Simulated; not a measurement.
# NiO2 (C2/m): a series of runs

Aim: see how the results for NiO2 move with the level of theory and the settings. Levels: PBEsol, PBEsol+U. Tasks: band structure.

Everything below comes from runs of the program. Logs are shortened: lines on timing, memory, paths and dates and some standing lists are left out, and cuts for length are marked.

## 1. The crystal as given

The structure is monoclinic, space group C2/m (No. 12). The conventional cell has a = 4.875 Å, b = 2.814 Å, c = 4.802 Å, α = 90.00°, β = 109.55°, γ = 90.00°. Ni (site symmetry 2/m) has 6 O at 1.92 to 1.95 Å as nearest neighbours. Around O (site symmetry m) lie 3 Ni at 1.92 to 1.95 Å.

## 2. Band structure, PBEsol, collinear spin, ferromagnetic start

Contents of input.yaml:

```yaml
crystal:
  lattice:
    - [2.4377, -1.40705, 0.0]
    - [2.4377, 1.40705, 0.0]
    - [-1.6073222799, 0.0, 4.5253057372]
  atoms:
    - { symbol: Ni, position: [0.0, 0.0, 0.0], spin: 1.0 }
    - { symbol: O, position: [0.262, 0.262, 0.769] }
    - { symbol: O, position: [0.738, 0.738, 0.231] }
hamiltonian:
  xc: pbesol
  pseudopotentials: { kind: paw }
magnetization:
  spin_polarized: true
kpoints:
  mp_grid: { grid: [11, 11, 6] }
  band_path:
    path:
      - [[0.0, 0.0, 0.0], [0.5, 0.5, -1.0], [0.433741406, 0.433741406, -1.1266316387], [0.5, 0.5, -0.5], [0.6880736694, 0.3119263306, -0.5]]
      - [[0.3119263306, -0.3119263306, 0.5], [0.0, 0.0, 0.5], [0.566258594, 0.566258594, 0.1266316387]]
      - [[0.5, 0.5, -1.0], [0.6232691444, 0.3767308556, -1.0]]
      - [[0.3767308556, -0.3767308556, 0.0], [0.0, 0.0, 0.0], [0.5, 0.0, -0.5]]
      - [[0.5, 0.0, 0.0], [0.0, 0.0, 0.0]]
    npoints: 14
scf:
  occupations: { method: fermi_dirac, width: 0.05 }
  n_extra_bands: 7
output:
  forces: true
  stress: true
  eigenvalues: true
  fatbands: true
  write_density: true
  write_potential: true
  elf: true
  volumetric_format: npy
```

Potentials or basis: built-in PAW.

Launch:

```
$ dft run input.yaml --threads 2 --pin off --max-ram 5632MiB --backend cpu --events-out ev --progress --plain --runs-dir out
```

The program printed:

```text
Warning: RAYON_NUM_THREADS=2 ignored (pool sized by the plan → 2); use --threads N
scf.n_extra_bands = 7 over 15 filled bands (N_el = 30.0): the run solves 22 bands
Engine: dft, x86_64-unknown-linux-gnu
Pseudopotentials: kind: paw
Pseudopotential: Ni, paw, valence charge 18, recommended cutoff 420 eV (normal), Ni.paw
Pseudopotential: O, paw, valence charge 6, recommended cutoff 420 eV (normal), O.paw
Functional definition: PBEsol
  exchange = pbesol_x
  correlation = pbesol_c
Crystal: 3 atoms, lattice volume = 31.043 Å³
Basis set: ecut = 420 eV, 613 PW (Γ), exchange–correlation on 40×40×72 points (8 copies of the dense FFT grid, shifted against one another)
Bands: 22, of which v1, the nominal top of the filled ones, is band 15 counted from 1 (14 counted from 0)
Symmetry: 4 space group operations
Space group: C2/m (ITA 12), of the structure as read, at distance tolerance 3.1e-5 Å
Magnetic group: BNS 12.58 (UNI 65), of the structure as read, at distance tolerance 3.1e-5 Å
k-points: 204 of 726
Non-local potential: Ni, projectors of the file, l = 0: 3, l = 1: 2, l = 2: 3, l = 3: 1
Non-local potential: O, projectors of the file, l = 0: 2, l = 1: 2, l = 2: 1
PAW form: soft (Blöchl's): semilocal exchange-correlation on the pseudo side does not see the compensation charge
PAW frozen core: Ni, regenerated for the run's functional, and the local potential with it (the file was generated under x = pbe(κ = 0.804, μ = 0.2195149727645171), c = pbe(β = 0.06672455060314922))
PAW frozen core: O, regenerated for the run's functional, and the local potential with it (the file was generated under x = pbe(κ = 0.804, μ = 0.2195149727645171), c = pbe(β = 0.06672455060314922))
PAW one-centre angular grid: Ni, 590 points (default); XC on 64 Gauss nodes
PAW one-centre angular grid: O, 110 points (default); XC on 64 Gauss nodes
Initial density: superposition of atomic densities (chi_scale 0.1, normalization cell, long waves kept (reshape's long-wave potential 0.20 eV rms))
Starting moments: Σ|m| = 1 μB on 1 of 3 sites
Initial wavefunctions: pseudopotential atomic-orbital guess
Functional: x = pbesol(κ = 0.804, μ = 0.12345679012345678), c = pbesol(β = 0.046)
SCF iter   1: F=—  HF=-6923.303628 eV  |F-HF|=—  |Δ(HF+E_count)|=         —  Δρ=1.84e-1 (↑6.33e-2 ↓1.84e-1)  dr2=1.38e1  dr2_m=1.82e0  M=0.001 μB ∫|m|=0.106 μB  β_m=0.30  ethr=3.10e-3  ⟨swp⟩=5.6  Hψ=38635  notcnv=0  defer=10
Mixer restart at iter 1: flushing history
preconditioner: auto → none  [insulator: Δε(μ)=0.277 eV  Ē_g=16.029 eV  σ=0.050 eV  W_gap=0.80  n_scr=8 (ndim 8)  ℏωp=31.3 eV  f_vac=0.065  D(μ)=0.03/eV (n_scr^D=0)  ε∞_Penn≈4.8]
SCF iter   2: F=—  HF=-6925.353334 eV  |F-HF|=—  |Δ(HF+E_count)|=    2.05e0  Δρ=1.53e-1 (↑1.53e-1 ↓6.42e-2)  dr2=7.45e0  dr2_m=9.57e-1  M=0.000 μB ∫|m|=0.070 μB  β_m=0.25  ethr=3.10e-3  ⟨swp⟩=3.4  Hψ=23252  notcnv=0  defer=552
SCF iter   3: F=—  HF=-6923.381407 eV  |F-HF|=—  |Δ(HF+E_count)|=    1.97e0  Δρ=6.18e-2 (↑5.32e-2 ↓6.18e-2)  dr2=2.90e-1  dr2_m=7.07e-1  M=0.000 μB ∫|m|=0.078 μB  β_m=0.22  ethr=3.10e-3  ⟨swp⟩=3.0  Hψ=21765  notcnv=0  defer=420
SCF iter   4: F=—  HF=-6923.457163 eV  |F-HF|=—  |Δ(HF+E_count)|=   7.58e-2  Δρ=3.52e-2 (↑3.19e-2 ↓3.52e-2)  dr2=8.21e-2  dr2_m=2.51e-1  M=0.000 μB ∫|m|=0.056 μB  β_m=0.40  ethr=9.68e-4  ⟨swp⟩=2.0  Hψ=14414  notcnv=0  defer=485
SCF iter   5: F=—  HF=-6923.541045 eV  |F-HF|=—  |Δ(HF+E_count)|=   8.39e-2  Δρ=3.44e-3 (↑2.51e-3 ↓3.44e-3)  dr2=9.84e-4  dr2_m=1.97e-3  M=0.000 μB ∫|m|=0.020 μB  β_m=0.70  ethr=2.74e-4  ⟨swp⟩=2.5  Hψ=15143  notcnv=0  defer=493
SCF iter   6: F=—  HF=-6923.543186 eV  |F-HF|=—  |Δ(HF+E_count)|=   2.14e-3  Δρ=8.31e-4 (↑7.85e-4 ↓8.31e-4)  dr2=7.64e-5  dr2_m=1.33e-4  M=-0.000 μB ∫|m|=0.009 μB  β_m=0.79  ethr=3.28e-6  ⟨swp⟩=2.1  Hψ=17753  notcnv=0  defer=479
SCF iter   7: F=—  HF=-6923.543358 eV  |F-HF|=—  |Δ(HF+E_count)|=   1.72e-4  Δρ=7.82e-4 (↑4.71e-4 ↓7.82e-4)  dr2=2.90e-4  dr2_m=1.47e-5  M=-0.000 μB ∫|m|=0.003 μB  β_m=0.79  ethr=2.55e-7  ⟨swp⟩=2.1  Hψ=14720  notcnv=0  defer=479
SCF iter   8: F=—  HF=-6923.543311 eV  |F-HF|=—  |Δ(HF+E_count)|=   4.74e-5  Δρ=2.22e-4 (↑9.31e-5 ↓2.22e-4)  dr2=1.60e-5  dr2_m=2.92e-6  M=-0.000 μB ∫|m|=0.002 μB  β_m=0.73  ethr=2.55e-7  ⟨swp⟩=2.0  Hψ=14658  notcnv=0  defer=480
SCF iter   9: F=—  HF=-6923.543310 eV  |F-HF|=—  |Δ(HF+E_count)|=   7.50e-7  Δρ=4.55e-5 (↑4.55e-5 ↓2.21e-5)  dr2=3.82e-7  dr2_m=2.95e-7  M=-0.000 μB ∫|m|=0.001 μB  β_m=0.85  ethr=5.34e-8  ⟨swp⟩=2.0  Hψ=12998  notcnv=0  defer=480
SCF iter  10: F=—  HF=-6923.543311 eV  |F-HF|=—  |Δ(HF+E_count)|=   7.55e-7  Δρ=4.07e-5 (↑4.07e-5 ↓2.62e-5)  dr2=9.68e-7  dr2_m=2.48e-8  M=-0.000 μB ∫|m|=0.000 μB  β_m=0.85  ethr=1.27e-9  ⟨swp⟩=2.0  Hψ=12425  notcnv=0  defer=480
SCF iter  11: F=—  HF=-6923.543311 eV  |F-HF|=—  |Δ(HF+E_count)|=   6.34e-8  Δρ=1.97e-5 (↑1.01e-5 ↓1.97e-5)  dr2=1.62e-7  dr2_m=9.66e-9  M=-0.000 μB ∫|m|=0.000 μB  β_m=0.69  ethr=1.27e-9  ⟨swp⟩=2.0  Hψ=14244  notcnv=0  defer=480
SCF iter  12: F=—  HF=-6923.543311 eV  |F-HF|=—  |Δ(HF+E_count)|=   4.11e-8  Δρ=3.72e-6 (↑1.50e-6 ↓3.72e-6)  dr2=4.76e-9  dr2_m=5.98e-10  M=-0.000 μB ∫|m|=0.000 μB  β_m=0.76  ethr=5.39e-10  ⟨swp⟩=2.0  Hψ=12620  notcnv=0  defer=480
SCF iter  13: F=—  HF=-6923.543311 eV  |F-HF|=—  |Δ(HF+E_count)|=   1.01e-9  Δρ=4.19e-7 (↑1.52e-7 ↓4.19e-7)  dr2=4.20e-11  dr2_m=1.39e-11  M=-0.000 μB ∫|m|=0.000 μB  β_m=0.76  ethr=1.59e-11  ⟨swp⟩=2.5  Hψ=13558  notcnv=0  defer=480
SCF iter  14: F=-6923.543311 eV  HF=-6923.543311 eV  |F-HF|=0.00e0  |Δ(HF+E_count)|=  9.09e-13  Δρ=5.94e-8 (↑5.94e-8 ↓4.22e-8)  dr2=1.10e-12  dr2_m=3.61e-13  M=-0.000 μB ∫|m|=0.000 μB  ethr=1.00e-12  ⟨swp⟩=10.8  Hψ=48843  notcnv=0
SCF 1 converged in 14 iterations: F = -6923.543311 eV  dr2 = 1.10e-12
WARN: the starting moments were not kept: the SCF closed with an absolute magnetisation of 6.6e-7 μB, where they sum to 1 μB in size (1 site). That is at most 0.1 of that sum. Measured as dr2_m measures the in/out step, that magnetisation stands 3.0e-13 eV from none, at or under the dr2_threshold of 1.0e-7 eV: it is no larger than a step whose dr2_m would equal this threshold. The system may hold no moment; this SCF shows only that its start led to no more than that. To try another start: raise the starting moments (crystal.atoms[].spin, magnetization.per_species, magnetization.initial_magnetization, or on a non-collinear deck that types none of these the spinor_matrix: blocks that start its atoms; where the total moment is fixed, keep their sum and leave initial_magnetization as it is; typed ones take the place of any that the run laid by itself, positive ones on a crystal's lanthanoids without a Hubbard term where scf.initial_density.shell_occupations: [] is typed) or, if the notice of its spin-set hold's release reads "site moments contracting" or "site moments show no strong build", lengthen the hold (scf.mixing.spin_hold: { on: { confirm: 4 } }). Each may lead to a state that holds a moment. A second SCF, from the converged charge density, with the starting moments and any scf.initial_density.shell_occupations laid on it anew, would have followed, and was not run: the deck does not ask for one (magnetization.retry_lost_moments is false, the default). To let it run, set magnetization.retry_lost_moments: true and run the deck again, where that key's refused combinations let it; where memory then withholds it, that run's warning says so.
NSCF: frozen V_eff on 145 k-points
SCF converged after 14 iterations
Magnetization: -0.0000 μB (15.0000 up, 15.0000 down)
Absolute magnetization: 0.0000 μB (∫|ρ↑−ρ↓|, with the PAW one-centre terms)
Spin contamination: 0.0000 ħ² per cell (⟨S²⟩ above its minimum at these occupations)
Per-site moments (μB) at R_I (Å): [(2.4832622577359415e-7, 0.79293863372698), (-1.5388760155228554e-7, 0.79293863372698), (-1.5388760155939447e-7, 0.79293863372698)]
Free energy (F): -6923.543311 eV
Harris-Foulkes:  -6923.543311 eV  (|F-HF|=0.00e0)
Internal energy: -6923.543286 eV  (E = F + TS)
E sigma→0 (E₀):  -6923.543298 eV
Entropy (-TS):   -0.000025 eV (-0.008 meV/atom)
Fermi energy:    7.665775 eV
--- Per-component energies (eV) ---
  E_band       = -493.981647
  E_kinetic    = 618.118948
  E_local      = -5701.559193  (includes V_loc(G=0)·N_el)
  E_nonlocal   = 724.447227
  E_hartree    = 2366.273052
  E_xc         = -227.127892
  E_vxc        = -292.217772  (∫ρ·V_xc dr)
  E_paw        = -1888.398273  (= ΣΔE_a)
  E_vpaw       = -575.322036  (= ΣTr[D̂ρ^β])
  E_aug_tail   = 0.004996  (compensation charges beyond the density's cutoff)
  E_ewald      = -2815.570016
  E_core_change = 0.267865  (= ΣΔE_core)
  E_smearing   = -0.000025  (= −TS)
  E_closure    = -0.000000  (closes the sum)
  Σ components = -6923.543311   (vs F -6923.543311, Δ=0.00e0)
--- Forces (eV/Å), atoms counted from 1 ---
  atom   1  Ni     0.00000000     0.00000000     0.00000000
  atom   2  O     -0.20371174     0.00000000     2.10696995
  atom   3  O      0.20371174    -0.00000000    -2.10696995
  max |Σ_I F_I| component: 0.00e0 eV/Å
--- Stress (GPa, compression-positive) ---
      -16.130937      -0.000000       2.146864
       -0.000000     -15.072616      -0.000000
        2.146864      -0.000000     -20.895192
  P = ⅓ Tr σ = -17.3662 GPa (-173.662 kbar)
--- Band table (eV; the first three rows and the last of 408) ---
  k-point 0 ↑: bands = ["-96.4059", "-56.9442", "-56.9105", "-56.8158", "-11.6871", "-9.6723", "1.5343", "2.5266", "2.6090", "5.3708", "5.4090", "6.4346", "6.5033", "6.6797", "6.8344", "9.1027", "9.2164", "14.4439", "18.0060", "22.5985", "26.5797", "26.7497"]
  k-point 1 ↑: bands = ["-96.4059", "-56.9442", "-56.9105", "-56.8158", "-11.6362", "-9.7541", "1.7397", "2.5342", "2.6149", "5.3714", "5.4096", "6.2428", "6.4066", "6.4830", "6.9503", "9.1153", "9.2347", "14.7890", "17.9384", "22.5968", "26.6846", "26.8720"]
  k-point 2 ↑: bands = ["-96.4059", "-56.9442", "-56.9105", "-56.8158", "-11.5206", "-9.9304", "2.2343", "2.5498", "2.6270", "5.3727", "5.4110", "5.5109", "6.3513", "6.4405", "6.9819", "9.1396", "9.2705", "15.5919", "17.6495", "22.6530", "26.9120", "27.1457"]
  k-point 203 ↓: bands = ["-96.4017", "-56.9575", "-56.9540", "-56.8093", "-9.9560", "-9.8275", "1.4855", "2.5264", "3.2808", "3.3376", "4.6900", "5.1237", "5.8833", "6.0352", "6.5736", "8.5317", "8.9397", "19.6282", "20.0233", "21.9467", "23.5447", "23.6240"]
```

It took 41 s on 2 threads of AMD EPYC (Zen 3), shared host; peak memory 0.51 GiB.

Results:

* Free energy: -6923.5433 eV
* Pressure: -17.4 GPa
* Largest force: 2.117 eV/Å
* Band gap on the k mesh: 0.67 eV, indirect (least direct gap 0.82 eV)
* Band gap along the path: 0.69 eV, indirect (least direct gap 0.78 eV)
* Net moment: 0.00 μB per cell
* Absolute moment: 0.00 μB per cell

Forces in eV/Å, atoms in the order of the input:
```
Ni   0.000  0.000  0.000
O   -0.204  0.000  2.107
O    0.204  0.000 -2.107
```

Stress tensor (GPa, compression positive):
```
-16.13   0.00   2.15
  0.00 -15.07   0.00
  2.15   0.00 -20.90
```

Levels at the corners of the path, in eV from the valence-band top:
Spin up:
| point | band 11 | band 12 | band 13 | band 14 | band 15 | band 16 | band 17 | band 18 | band 19 | band 20 |
| --- | --- | --- | --- | --- | --- | --- | --- | --- | --- | --- |
| Γ | -1.86 | -0.84 | -0.77 | -0.59 | -0.44 | 1.83 | 1.94 | 7.17 | 10.73 | 15.33 |
| Y | -2.30 | -1.66 | -1.64 | -1.42 | -0.89 | 1.67 | 1.96 | 11.08 | 11.78 | 14.95 |
| F | -2.33 | -1.90 | -1.43 | -1.30 | -0.83 | 1.60 | 1.89 | 11.09 | 12.17 | 15.00 |
| L | -2.12 | -1.95 | -1.52 | -1.42 | -0.79 | 1.24 | 1.80 | 12.10 | 12.59 | 14.62 |
| I | -3.19 | -2.55 | -1.49 | -0.77 | -0.59 | 1.31 | 1.33 | 13.37 | 13.95 | 14.05 |
| I1 | -3.19 | -2.55 | -1.49 | -0.77 | -0.59 | 1.31 | 1.33 | 13.37 | 13.95 | 14.05 |
| Z | -1.90 | -1.86 | -0.95 | -0.85 | -0.29 | 1.88 | 2.02 | 8.90 | 10.03 | 15.45 |
| F1 | -2.33 | -1.90 | -1.43 | -1.30 | -0.83 | 1.60 | 1.89 | 11.09 | 12.17 | 15.00 |
| Y | -2.30 | -1.66 | -1.64 | -1.42 | -0.89 | 1.67 | 1.96 | 11.08 | 11.78 | 14.95 |
| X1 | -3.24 | -2.19 | -1.44 | -0.82 | -0.62 | 1.34 | 1.38 | 12.95 | 13.20 | 14.64 |
| X | -3.24 | -2.19 | -1.44 | -0.82 | -0.62 | 1.34 | 1.38 | 12.95 | 13.20 | 14.64 |
| Γ | -1.86 | -0.84 | -0.77 | -0.59 | -0.44 | 1.83 | 1.94 | 7.17 | 10.73 | 15.33 |
| N | -2.29 | -1.70 | -1.70 | -1.43 | -0.92 | 1.70 | 1.86 | 11.15 | 11.77 | 15.03 |
| M | -2.17 | -2.07 | -1.56 | -1.43 | -0.83 | 1.31 | 1.71 | 12.08 | 12.64 | 14.89 |
| Γ | -1.86 | -0.84 | -0.77 | -0.59 | -0.44 | 1.83 | 1.94 | 7.17 | 10.73 | 15.33 |
Spin down:
```csv
point,band 13,band 14,band 15,band 16,band 17,band 18
Γ,-0.77,-0.59,-0.44,1.83,1.94,7.17
Y,-1.64,-1.42,-0.89,1.67,1.96,11.08
F,-1.43,-1.30,-0.83,1.60,1.89,11.09
L,-1.52,-1.42,-0.79,1.24,1.80,12.10
I,-1.49,-0.77,-0.59,1.31,1.33,13.37
I1,-1.49,-0.77,-0.59,1.31,1.33,13.37
Z,-0.95,-0.85,-0.29,1.88,2.02,8.90
F1,-1.43,-1.30,-0.83,1.60,1.89,11.09
Y,-1.64,-1.42,-0.89,1.67,1.96,11.08
X1,-1.44,-0.82,-0.62,1.34,1.38,12.95
X,-1.44,-0.82,-0.62,1.34,1.38,12.95
Γ,-0.77,-0.59,-0.44,1.83,1.94,7.17
N,-1.70,-1.43,-0.92,1.70,1.86,11.15
M,-1.56,-1.43,-0.83,1.31,1.71,12.08
Γ,-0.77,-0.59,-0.44,1.83,1.94,7.17
```

Caveat: the pressure holds a Pulay correction of +0.9 GPa for the finite cutoff; the PAW data sets come from PBE, with cores solved anew for the run's functional, which leaves a small shift of forces and pressure; forces of over 1 eV/Å show positions far from the minimum, so gaps and moduli don't describe the material at rest; the starting moments weren't kept. Expect the measured gap to be larger: semilocal functionals such as PBEsol lack the derivative discontinuity.

## 3. Band structure, PBEsol+U, collinear spin, ferromagnetic start

Changes to input.yaml since step 2:

```diff
@@ -12,2 +12,3 @@
   pseudopotentials: { kind: paw }
+  hubbard: { sites: [{ species: Ni, l: d, u_eff: 1.0 }] }
 magnetization:
@@ -31,3 +32,3 @@
   eigenvalues: true
-  fatbands: true
+  fatbands: false
   write_density: true
```

Potentials or basis: built-in PAW.

Launch:

```
$ dft run input.yaml --threads 2 --pin off --max-ram 5632MiB --backend cpu --events-out ev --progress --plain --runs-dir out
```

It took 56 s on 2 threads of AMD EPYC (Zen 3), shared host; peak memory 0.55 GiB.

It converged, with:

- Free energy: -6923.0132 eV
- Pressure: -17.3 GPa
- Largest force: 2.082 eV/Å
- Band gap on the k mesh: 0.84 eV, indirect (least direct gap 0.99 eV)
- Band gap along the path: 0.86 eV, indirect (least direct gap 0.95 eV)
- Net moment: 0.00 μB per cell
- Absolute moment: 0.00 μB per cell

Forces in eV/Å, atoms in the order of the input:
```
Ni   0.000  0.000  0.000
O   -0.216  0.000  2.071
O    0.216  0.000 -2.071
```

Stress tensor (GPa, compression positive):
```
-16.29   0.00   2.28
  0.00 -15.02   0.00
  2.28   0.00 -20.47
```

Levels at the corners of the path, in eV from the valence-band top:
Spin up:
```csv
point,band 12,band 13,band 14,band 15,band 16,band 17,band 18,band 19
Γ,-0.70,-0.66,-0.59,-0.26,2.00,2.12,7.36,10.93
Y,-1.73,-1.64,-1.48,-1.04,1.84,2.13,11.28,11.98
F,-1.79,-1.44,-1.43,-0.97,1.76,2.07,11.28,12.37
L,-1.77,-1.64,-1.63,-0.92,1.40,1.97,12.29,12.79
I,-2.41,-1.70,-0.87,-0.66,1.50,1.51,13.57,14.15
I1,-2.41,-1.70,-0.87,-0.66,1.50,1.51,13.57,14.15
Z,-2.00,-0.77,-0.67,-0.34,2.04,2.19,9.09,10.22
F1,-1.79,-1.44,-1.43,-0.97,1.76,2.07,11.28,12.37
Y,-1.73,-1.64,-1.48,-1.04,1.84,2.13,11.28,11.98
X1,-2.09,-1.63,-0.89,-0.70,1.52,1.56,13.14,13.40
X,-2.09,-1.63,-0.89,-0.70,1.52,1.56,13.14,13.40
Γ,-0.70,-0.66,-0.59,-0.26,2.00,2.12,7.36,10.93
N,-1.79,-1.64,-1.52,-1.08,1.87,2.03,11.34,11.96
M,-1.89,-1.67,-1.64,-0.95,1.47,1.88,12.27,12.84
Γ,-0.70,-0.66,-0.59,-0.26,2.00,2.12,7.36,10.93
```
Spin down:
| point | band 12 | band 13 | band 14 | band 15 | band 16 | band 17 | band 18 | band 19 |
| --- | --- | --- | --- | --- | --- | --- | --- | --- |
| Γ | -0.70 | -0.66 | -0.59 | -0.26 | 2.00 | 2.12 | 7.36 | 10.93 |
| Y | -1.73 | -1.64 | -1.48 | -1.04 | 1.84 | 2.13 | 11.28 | 11.98 |
| F | -1.79 | -1.44 | -1.43 | -0.97 | 1.76 | 2.07 | 11.28 | 12.37 |
| L | -1.77 | -1.64 | -1.63 | -0.92 | 1.40 | 1.97 | 12.29 | 12.79 |
| I | -2.41 | -1.70 | -0.87 | -0.66 | 1.50 | 1.51 | 13.57 | 14.15 |
| I1 | -2.41 | -1.70 | -0.87 | -0.66 | 1.50 | 1.51 | 13.57 | 14.15 |
| Z | -2.00 | -0.77 | -0.67 | -0.34 | 2.04 | 2.19 | 9.09 | 10.22 |
| F1 | -1.79 | -1.44 | -1.43 | -0.97 | 1.76 | 2.07 | 11.28 | 12.37 |
| Y | -1.73 | -1.64 | -1.48 | -1.04 | 1.84 | 2.13 | 11.28 | 11.98 |
| X1 | -2.09 | -1.63 | -0.89 | -0.70 | 1.52 | 1.56 | 13.14 | 13.40 |
| X | -2.09 | -1.63 | -0.89 | -0.70 | 1.52 | 1.56 | 13.14 | 13.40 |
| Γ | -0.70 | -0.66 | -0.59 | -0.26 | 2.00 | 2.12 | 7.36 | 10.93 |
| N | -1.79 | -1.64 | -1.52 | -1.08 | 1.87 | 2.03 | 11.34 | 11.96 |
| M | -1.89 | -1.67 | -1.64 | -0.95 | 1.47 | 1.88 | 12.27 | 12.84 |
| Γ | -0.70 | -0.66 | -0.59 | -0.26 | 2.00 | 2.12 | 7.36 | 10.93 |

Eigenvalues of the final occupation matrices:
```
  site  spin  trace               eigenvalues
site 1     1   4.10  0.57 0.57 0.99 0.99 0.99
site 1     2   4.10  0.57 0.57 0.99 0.99 0.99
```

Caveat: the magnetic or orbital state may not be the lowest; the pressure holds a Pulay correction of +0.9 GPa for the finite cutoff; the PAW data sets come from PBE, with cores solved anew for the run's functional, which leaves a small shift of forces and pressure; forces of over 1 eV/Å show positions far from the minimum, so gaps and moduli don't describe the material at rest; the starting moments weren't kept.
